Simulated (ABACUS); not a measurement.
SiB6:

```
CELL_PARAMETERS angstrom
4.13000 0.00000 0.00000
0.00000 4.13000 0.00000
0.00000 0.00000 4.13000
ATOMIC_POSITIONS crystal
Si 0.00000 0.00000 0.00000
B 0.50000 0.50000 0.79000
B 0.50000 0.50000 0.21000
B 0.50000 0.79000 0.50000
B 0.79000 0.50000 0.50000
B 0.50000 0.21000 0.50000
B 0.21000 0.50000 0.50000
```

* Program: ABACUS 3.10.1
* Task: single point
* Functional: PBE
* Potentials or basis: PseudoDojo NC SR 0.4.1 PBE standard
* Cutoff: 1034 eV
* Density cutoff: 4136 eV
* Basis: plane waves
* k mesh: 7 × 7 × 7
* Occupations: fermi-dirac, width 0.05 eV
* Spin: no spin polarisation

On this cell: pressure 3.8 GPa; largest force 2.668 eV/Å; band gap on the k mesh 0.51 eV, indirect (least direct gap 1.52 eV).

The same run follows on a disturbed copy (atoms moved at random, drawn with an rms of 0.05 Å):

```
CELL_PARAMETERS angstrom
4.13000 0.00000 0.00000
0.00000 4.13000 0.00000
0.00000 0.00000 4.13000
ATOMIC_POSITIONS crystal
Si 0.99267 0.99778 0.99561
B 0.49328 0.49301 0.78649
B 0.50197 0.50369 0.20470
B 0.50470 0.77719 0.49297
B 0.78747 0.50343 0.49185
B 0.49732 0.20994 0.49804
B 0.20735 0.50418 0.50028
```

Task: What does the disturbed cell give?

Result: The energy moves by +32.1 meV/atom; pressure 5.1 GPa; largest force 4.867 eV/Å; band gap on the k mesh 0.50 eV, indirect (least direct gap 1.39 eV).

Forces on the atoms (eV/Å):
```
Si  -0.105  0.006 -0.010
B    0.524  0.335  2.689
B   -0.534 -0.834 -2.733
B   -0.557  4.807  0.520
B    3.147 -0.694  0.506
B    0.164 -3.287 -0.433
B   -2.638 -0.334 -0.539
```

Stress tensor (GPa, compression positive):
```
 4.58 -1.03  2.02
-1.03  6.58  1.99
 2.02  1.99  4.22
```

Caveats: there are fewer bands than atomic start orbitals, so a level may be missed at k points of high symmetry; an odd mesh through Γ misses points on the zone boundary, where band edges often lie; forces of over 1 eV/Å show positions far from the minimum, so gaps and moduli don't describe the material at rest (some runs).

Of two timed runs behind this (PBE single point; inputs of 7 atoms), the shorter needed 7.3 s of wall time and the longer 49 s, on 4 MPI ranks of Intel Xeon Platinum 8488C (Sapphire Rapids). Launch command: `OMP_NUM_THREADS=1 mpirun -np 4 abacus > log`. The hosts were shared, so the times are rough.
